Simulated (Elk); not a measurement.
# Doping Ti$_{2}$O through the nuclear charge of Ti

In a virtual crystal each site holds one averaged atom with a fractional nuclear charge, a model of a random alloy or of doping without local disorder.

The cell is held:

```
cell (Å)
  2.9194 0.0000 0.0000
  -1.4597 2.5283 0.0000
  0.0000 0.0000 4.7130
atom  nuclear charge  fractional position
  1  22.00  0.6667 0.3333 0.2787
  2  22.00  0.3333 0.6667 0.7213
  3  8.00  0.0000 0.0000 0.0000
```

The cell is entry 1532773 of the Crystallography Open Database, unrelaxed.

Level of theory: DFT with PBE, scalar-relativistic, in Elk 11.2.3 (with local patches); a Γ-centred 12×12×7 k mesh, Fermi–Dirac smearing of 0.054 eV, R·Kmax = 7.5, lmax = 8, sphere radii Ti 2.19, O 1.64 bohr, no spin polarisation. all-electron APW+lo with Dirac cores.

Elk's basis wasn't converged run by run.

Atoms 1, 2 change charge, and the electrons follow. A fractional atom takes the basis of the next heavier element. The O 1s level counts as depth below the Fermi level (valence top where gapped). N(EF) comes from the interpolated density of states, gaps from the mesh and a band path.

| charges | gap (eV) | N(EF), interpolated DOS (states/eV/atom) | sphere electrons − Z, atom 1 | interstitial electrons | O 1s (eV) |
| --- | --- | --- | --- | --- | --- |
| 22.00 (Ti) | 0.00 | 0.27 | -1.989 | 4.640 | 508.43 |
| 22.10 (Ti–V) | 0.00 | 0.38 | ? | 4.642 | 508.59 |
| 22.15 (Ti–V) | 0.00 | 0.46 | -1.986 | 4.642 | 508.66 |
| host + 0.30 e on a uniform background | 0.00 | ? | -1.911 | 4.761 | 508.79 |

Task: Give the missing entry: row "22.10 (Ti–V)", column "sphere electrons − Z, atom 1".

Result: -1.987.

Task: Give the missing entry: row "host + 0.30 e on a uniform background", column "N(EF), interpolated DOS (states/eV/atom)".

Result: 0.43.

Task: Test the rigid-band picture on the row 22.10 (Ti–V).

Result: It adds 0.20 electrons a cell. With a mean N(EF) of 0.99 states/eV a cell, rigid bands would move the Fermi level by +0.20 eV. The O 1s level deepens by +0.16 eV. The two needn't agree, since the added charge also shifts the potential at the watched atom.

Timing: 4 timed runs behind this (inputs of 3 atoms) needed 37 to 39 s of wall time each, on one thread of Intel Xeon 6975P-C (Granite Rapids). Launch command: `OMP_NUM_THREADS=1 elk`. The machines were shared with other jobs.
